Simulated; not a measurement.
RuS₂: a ladder of calculations

Cell of run 1: a Materials Project structure (computed, not necessarily an observed phase).

```cif
data_RuS2
_symmetry_space_group_name_H-M 'Pa-3'
_symmetry_Int_Tables_number 205
_cell_length_a 5.6306
_cell_length_b 5.6306
_cell_length_c 5.6306
_cell_angle_alpha 90.000
_cell_angle_beta 90.000
_cell_angle_gamma 90.000
loop_
_atom_site_label
_atom_site_type_symbol
_atom_site_symmetry_multiplicity
_atom_site_Wyckoff_symbol
_atom_site_fract_x
_atom_site_fract_y
_atom_site_fract_z
Ru Ru 4 a 0.0000 0.5000 0.5000
S S 8 c 0.3882 0.1118 0.8882
```

One atom of each set is listed.

All runs are DFT with the program (plane waves and PAW, scalar-relativistic unless spin–orbit coupling is named, Γ-centred meshes, Fermi–Dirac smearing where given) in this cell. Start moments of run 1 as typed (μB): 2 on each Ru, none on the rest.

Run 1: PBE, parallel start moments, atoms as given; 420 eV, 5×5×5 k-points, smearing 0.02 eV.
Run 2: r2SCAN, parallel start moments, atoms as given; 500 eV, 5×5×5 k-points, smearing 0.02 eV.
Run 3: PBEsol, parallel start moments, atoms as given; 420 eV, 5×5×5 k-points, smearing 0.02 eV.
Run 4: PBE, parallel start moments, atoms as given; 550 eV, 5×5×5 k-points, smearing 0.02 eV.

Question: What does each run give, and what moves the gradients most?

Answer: 

```json
{"run": "1", "Ru V_zz (η)": "-4.71 (0.00)", "S V_zz (η)": "14.59 (0.00)"}
{"run": "2", "Ru V_zz (η)": "-4.52 (0.00)", "S V_zz (η)": "15.69 (0.00)"}
{"run": "3", "Ru V_zz (η)": "-4.73 (0.00)", "S V_zz (η)": "14.22 (0.00)"}
{"run": "4", "Ru V_zz (η)": "-4.70 (0.00)", "S V_zz (η)": "14.59 (0.00)"}
```

V_zz in 10²¹ V/m². Against run 1, the gradient tensors on these sites move by at most 1.10 in run 2 (S), 0.37 in run 3 (S), 0.01 in run 4. Taken one at a time, the functional (between the two that differ most) moves the tensors on these sites by up to 1.47 (largest principal value of the change, on S), the cutoff by 0.01.

Without spin–orbit coupling (the program notes it for Ru) the gradients can shift by some per cent, and by up to a factor of two, as the program warns. With these PAW files V_zz is typically within 2 to 3 % of all-electron values, but misses above 10 % occur on Ru. In run 2 the program didn't check the stability of the electronic state in full, so a lower one may lie near. In runs 1, 2, 3, 4 the start moments die out. In run 3 the atoms aren't at the calculated equilibrium (largest force 0.31 eV/Å).

Timing: 4 timed runs behind this (inputs of 12 atoms) took 15 to 36 s of wall time each, on one thread of Intel Xeon 6975P-C (Granite Rapids). Launch command: `dft run input.yaml --threads 1 --pin off --max-ram 3072MiB --backend cpu --events-out ev --progress --plain --runs-dir out`. The hosts were shared, and the program was a development build.
